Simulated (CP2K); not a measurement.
GeSe:

```
Se Ge
1.0
    10.79000    0.00000    0.00000
     0.00000    3.82000    0.00000
     0.00000    0.00000    4.38000
Se Ge
4 4
Direct
  0.14800 0.25000 0.50300
  0.64800 0.25000 0.99700
  0.35200 0.75000 0.00300
  0.85200 0.75000 0.49700
  0.87900 0.25000 0.10600
  0.37900 0.25000 0.39400
  0.62100 0.75000 0.60600
  0.12100 0.75000 0.89400
```

| Property | Result |
| --- | --- |
| Program | CP2K 2026.2 |
| Task | single point |
| Functional | PBE |
| Potentials or basis | POTENTIAL_UZH Se GTH-PBE-q6, Ge GTH-PBE-q4; TZVP-MOLOPT-PBE-GTH basis |
| Density cutoff | 6123 eV |
| k mesh | 3 × 7 × 6 |
| Occupations | fermi-dirac, width 0.05 eV |
| Spin | no spin polarisation |

On this cell: pressure 3.9 GPa; largest force 0.329 eV/Å; band gap on the k mesh 0.63 eV, indirect (least direct gap 0.73 eV).

The same run follows on a disturbed copy (atoms moved at random, drawn with an rms of 0.05 Å):

```
Se Ge
1.0
    10.79000    0.00000    0.00000
     0.00000    3.82000    0.00000
     0.00000    0.00000    4.38000
Se Ge
4 4
Direct
  0.14429 0.25738 0.50945
  0.64440 0.24965 0.99825
  0.34970 0.74077 0.00189
  0.84708 0.74619 0.48771
  0.87801 0.25006 0.11325
  0.37794 0.25097 0.39055
  0.61839 0.76046 0.61234
  0.12025 0.75127 0.89092
```

Q: What changes?

A: The energy moves by +5.5 meV/atom; pressure 4.4 GPa; largest force 0.653 eV/Å; band gap on the k mesh 0.67 eV, indirect (least direct gap 0.75 eV).

Forces in eV/Å, atoms in the order of the input:
```
Se  -0.152 -0.183 -0.362
Se  -0.147  0.125  0.117
Se   0.373  0.224 -0.088
Se   0.405  0.096  0.503
Ge   0.182 -0.062 -0.413
Ge   0.148 -0.127  0.125
Ge  -0.405 -0.161 -0.184
Ge  -0.405  0.088  0.303
```

Stress tensor (GPa, compression positive):
```
4.45 0.14 0.04
0.14 4.51 0.22
0.04 0.22 4.27
```

Caveats: an odd mesh through Γ misses points on the zone boundary, where band edges often lie; the basis of atomic orbitals isn't converged, which shifts pressures, moduli and gaps.

Of two timed runs behind this (PBE single point; inputs of 8 atoms), the shorter took 28 s of wall time and the longer 39 s, on 3 MPI ranks of Arm Neoverse N1. Launch command: `OMP_NUM_THREADS=1 mpirun -n 3 cp2k.psmp -i gese_scf.inp -o gese_scf.out`. The hosts were shared with other jobs.
